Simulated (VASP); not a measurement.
# Cs2AgSbCl6: relaxation of cell and atoms with LDA

Cs2AgSbCl6:

```
Cs Ag Sb Cl
1.0
     0.00000    5.19404    5.19404
     5.19404    0.00000    5.19404
     5.19404    5.19404    0.00000
Cs Ag Sb Cl
2 1 1 6
Direct
  0.25000 0.25000 0.25000
  0.75000 0.75000 0.75000
  0.50000 0.50000 0.50000
  0.00000 0.00000 0.00000
  0.74836 0.25164 0.25164
  0.25164 0.74836 0.25164
  0.25164 0.74836 0.74836
  0.74836 0.25164 0.74836
  0.25164 0.25164 0.74836
  0.74836 0.74836 0.25164
```

```
Program                : VASP 6.6.1
Task                   : relaxation of cell and atoms
Functional             : LDA
Potentials or basis    : VASP PAW LDA potentials, release 64 (Cs_sv, Ag, Sb, Cl)
Cutoff                 : 600 eV
k mesh                 : 6 × 6 × 6
Occupations            : gaussian, width 0.03 eV
Spin                   : no spin polarisation
Further INCAR settings : ALGO = Normal; EDIFF = 1e-07; IBRION = 2; EDIFFG = -0.005; NSW = 90; ISIF = 3
```

```yaml
Pressure_after_relaxing: 0.0 GPa
Band_gap_on_the_k_mesh: 0.97 eV, indirect (least direct gap 2.21 eV)
```

Forces in eV/Å, atoms in the order of the input:
```
Cs   0.000  0.000  0.000
Cs   0.000  0.000  0.000
Ag   0.000  0.000  0.000
Sb   0.000  0.000  0.000
Cl   0.002  0.000  0.000
Cl   0.000  0.002  0.000
Cl  -0.002  0.000  0.000
Cl   0.000 -0.002  0.000
Cl   0.000  0.000  0.002
Cl   0.000  0.000 -0.002
```

Final structure:
```yaml
crystal:
  lattice:
    - [0.00000, 5.19404, 5.19404]
    - [5.19404, 0.00000, 5.19404]
    - [5.19404, 5.19404, 0.00000]
  atoms:
    - { symbol: Cs, position: [0.25000, 0.25000, 0.25000] }
    - { symbol: Cs, position: [0.75000, 0.75000, 0.75000] }
    - { symbol: Ag, position: [0.50000, 0.50000, 0.50000] }
    - { symbol: Sb, position: [0.00000, 0.00000, 0.00000] }
    - { symbol: Cl, position: [0.74836, 0.25164, 0.25164] }
    - { symbol: Cl, position: [0.25164, 0.74836, 0.25164] }
    - { symbol: Cl, position: [0.25164, 0.74836, 0.74836] }
    - { symbol: Cl, position: [0.74836, 0.25164, 0.74836] }
    - { symbol: Cl, position: [0.25164, 0.25164, 0.74836] }
    - { symbol: Cl, position: [0.74836, 0.74836, 0.25164] }
```

Levels at points of the mesh, in eV from the valence-band top:
| k point | band 36 | band 37 | band 38 | band 39 | band 40 | band 41 |
| --- | --- | --- | --- | --- | --- | --- |
| (0.00, 0.00, 0.00) | -2.38 | -1.25 | -1.25 | 1.79 | 1.79 | 1.79 |
| (0.50, 0.00, 0.00) | -1.97 | -1.97 | -1.69 | 0.97 | 3.28 | 3.28 |
| (0.50, 0.50, 0.00) | -2.34 | -1.26 | 0.00 | 2.36 | 2.36 | 2.75 |

Run time: 86 s on 2 MPI ranks on Intel(R) Xeon(R) 6975P-C (Granite Rapids), with other jobs on the host, peak memory 0.52 GiB a rank.

Caveat: the relaxation stopped at its first step, so nothing moved; spin-orbit coupling is left out, which moves the levels of the heavy elements. Expect the measured gap to be larger: semilocal functionals such as LDA lack the derivative discontinuity.
